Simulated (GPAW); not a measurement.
SrFeO3:

```
CELL_PARAMETERS angstrom
3.82881 0.00000 0.00000
0.00000 3.82881 0.00000
0.00000 0.00000 3.82881
ATOMIC_POSITIONS crystal
Sr 0.00000 0.00000 0.00000
Fe 0.50000 0.50000 0.50000
O 0.50000 0.50000 0.00000
O 0.50000 0.00000 0.50000
O 0.00000 0.50000 0.50000
```

The cell is a database's computed one.

Base run:

```yaml
Program: GPAW 26.7.0
Functional: PBEsol
Potentials_or_basis: PAW data sets generated in the run's folder for this functional
Cutoff: 800 eV
Basis: pw
k_mesh: 6 × 6 × 6
Occupations: fermi-dirac, width 0.05 eV
Spin: collinear spin, ferromagnetic start
Starting_moments: "[0.0, 3.0, 0.0, 0.0, 0.0] μB"
Hubbard_terms: Fe d U = 6 eV
```

Its results: pressure 6.6 GPa; net moment 4.16 μB per cell; site moments Sr +0.00; Fe +3.98; O +0.02 μB.

Question: After a change of settings the same cell gave: pressure 10.1 GPa; net moment 4.25 μB per cell; site moments Sr +0.00; Fe +4.19; O +0.00 μB. Which change was it?
A. hubbard terms from Fe d U = 6 eV to none
B. hubbard terms from Fe d U = 6 eV to Fe d U = 3 eV
C. hubbard terms from Fe d U = 6 eV to Fe d U = 8 eV
D. k mesh from 6 × 6 × 6 to 5 × 5 × 5; hubbard terms from Fe d U = 6 eV to none

Answer: C.

Caveats: a cell with one magnetic atom can't hold antiferromagnetic order, which such compounds often take.

Runs at the PBE level aren't shown here.

Wall-clock times with 5 atoms in the input: PBEsol single point (2 runs), 40 to 72 s each on one thread of Arm Neoverse V2; PBEsol+U band structure (6 runs), 86 to 93 s each on one thread of AMD EPYC 9R45 (Zen 5); PBEsol band structure, 1.7 min on one thread of AMD EPYC 9R45 (Zen 5). Each time covers all that its run computed. The hosts were shared with other jobs, which can slow a run.
